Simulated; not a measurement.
Troubleshooting: NaCd$_{4}$As$_{3}$

The cell (8 atoms) is NaCd$_{4}$As$_{3}$ as an experimental structure (space group R-3m). Source: COD entry 4326071, which need not be the ambient phase.

The calculation used an electronic-structure code, DFT, PBE, PAW, plane waves, scalar-relativistic.

```yaml
crystal:
  lattice:
    - [2.22729854, 1.28593141, 11.227]
    - [-2.22729854, 1.28593141, 11.227]
    - [0.0, -2.57186282, 11.227]
  atoms:
    - { symbol: Na, position: [0.5, 0.5, 0.5] }
    - { symbol: Cd, position: [0.09568, 0.09568, 0.09568] }
    - { symbol: Cd, position: [0.90432, 0.90432, 0.90432] }
    - { symbol: Cd, position: [0.29908, 0.29908, 0.29908] }
    - { symbol: Cd, position: [0.70092, 0.70092, 0.70092] }
    - { symbol: As, position: [0.22053, 0.22053, 0.22053] }
    - { symbol: As, position: [0.77947, 0.77947, 0.77947] }
    - { symbol: As, position: [0.0, 0.0, 0.0] }
hamiltonian:
  xc: pbe
  pseudopotentials: { kind: paw }
basis:
  ecutwfc: 420
kpoints:
  mp_grid: { grid: [5, 5, 5] }
scf:
  occupations: { method: fermi_dirac, width: 0.03 }
  lower_state_search: "off"
  max_iter: 5
output:
  forces: true
  stress: true
```

The starting density is a sum of atomic densities corrected by a trained network, so it is already close to self-consistency.

Command:
```sh
dft run input.yaml --threads 2 --pin off --max-ram 5120MiB --backend cpu --events-out ev --progress --plain --runs-dir out
```

Time: 4.7 s on 2 threads of Arm Neoverse V2, with other jobs on the host, peak memory 0.57 GiB.

```csv
iteration,Harris–Foulkes energy + 49075 (eV),density residual (eV)
1,0.7880,1.38e-02
2,0.7886,4.36e-03
3,0.7893,2.26e-03
4,0.7898,2.74e-05
5,0.7898,1.39e-06
```

The run ends with: did not converge after 5 iterations: dr2 = 1.39e-6 (threshold 1.00e-7), under the density mixer `msr1`, which `scf.mixing.algorithm: auto` chose by the deck's other keys (type `scf.mixing.algorithm: msr1` to keep it) [...]

Q: What is going wrong, and which changes make it converge?

A: The run is cut off after 5 iterations, too early to settle (residual 1.4e-02 eV at the start, 1.4e-06 eV at the end). The setting at fault is “iteration limit 5”: with the default settings (MSR1 mixing, preconditioner LDOS) the same cell converges in 6 iterations, with no gap on the k-mesh. The iteration limit is simply too low. Changes that cure it: iteration limit raised to 200 (7 iterations).
